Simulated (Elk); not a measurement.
## TiCo in Elk: the effect of functional

Crystal: TiCo.

```
Co Ti
1.0
     2.98611    0.00000    0.00000
     0.00000    2.98611    0.00000
     0.00000    0.00000    2.98611
Co Ti
1 1
Direct
  0.50000 0.50000 0.50000
  0.00000 0.00000 0.00000
```

The cell comes from a database or a generator and needn't be the stable form of this composition.

Alike in all runs:

| Quantity | Value |
| --- | --- |
| Program | Elk 11.2.3 (patched build) |
| Task | band structure |
| Potentials or basis | APW+lo |
| rgkmax | 8 |
| k mesh | 9 × 9 × 9 |
| Occupations | fermi-dirac, width 0.05 eV |
| Spin | collinear spin, ferromagnetic start |
| Seed fields in the spheres | [2.0, 1.0] a.u. |

Q: One run gave: moment 0.48 μB. Which functional did it use?
A. LDA
B. PBE
C. PBEsol

A: A.

```tsv
functional	moment (μB)
PBEsol	0.70
LDA	0.48
PBE	0.81
```

Caveats: no other magnetic states were tried; some core charge leaks from the spheres.

Wall times with 2 atoms in the input: PBE band structure, 88 s; PBEsol band structure, 95 s; LDA band structure, 1.7 min. They ran on 2 threads of AMD EPYC 7R43 (Zen 3). The times give a sense of scale, and aren't a controlled comparison. The hosts were shared with other jobs.
